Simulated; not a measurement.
**TlF**

Computed with an electronic-structure code (plane waves, PAW, 420 eV cutoff): PBE with spin–orbit coupling, two-component spinors, 8×8×8 k-mesh, Gaussian smearing of 0.05 eV; PAW files: the program's generated set soft_2.

```yaml
crystal:
  lattice:
    - [-2.00446, 2.00446, 2.84674]
    - [2.00446, -2.00446, 2.84674]
    - [2.00446, 2.00446, -2.84674]
  atoms:
    - { symbol: Tl, position: [0.00000, 0.00000, 0.00000] }
    - { symbol: F, position: [0.50000, 0.50000, 0.00000] }
```

The chain of runs began from a cell as deposited in COD, expanded in volume. The relaxation kept the space group but changed the cell's proportions, one axis by 8 % at equal volume, so the results may not describe the measured structure. The database's entry of this formula in the relaxed cell's space group, I4/mmm, has axes of 3.804 × 3.804 × 6.120 Å and 22.14 Å³/atom (1970), the relaxed one 4.009 × 4.009 × 5.693 Å and 22.88.

The run above is the reference. The same cell was run again with other input settings; several of them aren't fit for production, so the rows show the settings' effect and aren't properties of the material.

| keys changed | outcome | ΔE (meV/atom) | P (GPa) | gap on the mesh (eV) | cell moment (μB) | largest force component (eV/Å) | SCF iterations | rough core-seconds | new warnings |
| --- | --- | --- | --- | --- | --- | --- | --- | --- | --- |
| none (reference) | converged | 0.0 | 0.0 | 2.07 | 0.00 (no moment typed) | 0.000 | – | – | – |
| kpoints.mp_grid.grid: [8, 8, 8] → [3, 3, 3]; hamiltonian.xc: "pbe" → "lda" | converged | – | -5.3 | 4.15 | 0.00 (no moment typed) | 0.000 | 10 | 1.7 | – |
| scf.initial_density.chi_scale: 0.1; hamiltonian.xc: "pbe" → "lda" | converged | – | -5.1 | 1.92 | 0.00 (no moment typed) | 0.000 | 10 | 9 | – |
| basis.ecutwfc: 420 → "800 eV"; scf.mixing.algorithm: "broyden"; scf.mixing.beta: 0.05; scf.mixing.ndim: 4 | converged | -3.6 | 0.0 | 2.07 | 0.00 (no moment typed) | 0.000 | 21 | 30 | – |
| basis.ecutrho_ratio: 4 → 8 | converged | 0.0 | 0.0 | 2.07 | 0.00 (no moment typed) | 0.000 | 10 | 9 | – |
| kpoints.mp_grid.grid: [8, 8, 8] → [12, 12, 12] | converged | 0.0 | 0.0 | 2.07 | 0.00 (no moment typed) | 0.000 | 10 | 40 | – |

These changes also left energy (to 0.1 meV/atom), pressure, gap, moment and forces as in the reference: scf.eigensolver.kind: "davidson" | scf.convergence.dr2_threshold: 1e-05; scf.occupations.width: 0.05 → null; scf.occupations.method: "gaussian" → "tetrahedron_uncorrected"; scf.initial_density.chi_scale: 0.1.

ΔE is the energy with the smearing extrapolated to zero. It is left out where the change alters the Hamiltonian or the spin treatment. The varied runs start from atomic densities (corrected by the program's trained start where that serves), with the default search for lower states unless a row changes it.

What happens with these changes: basis.ecutwfc: 420 → "350 eV"?

outcome converged, ΔE (meV/atom) 58.9, P (GPa) 0.0, gap on the mesh (eV) 2.08, cell moment (μB) 0.00 (no moment typed), largest force component (eV/Å) 0.000, SCF iterations 10, rough core-seconds 8, new warnings cutoff below recommended.

Changing scf.eigensolver.kind only steers the path to self-consistency, so the energy stays within 0.5 meV/atom.

1 further run (cut off, refused for memory, with changed atoms or starts, or in doubt) is left out.

Of the reference: Kohn–Sham gaps of semilocal functionals lie under measured ones, often by a third or more.

Hardware used for the timed runs behind this: 4 threads of Arm Neoverse V2. The hosts were shared, and the program was a development build.
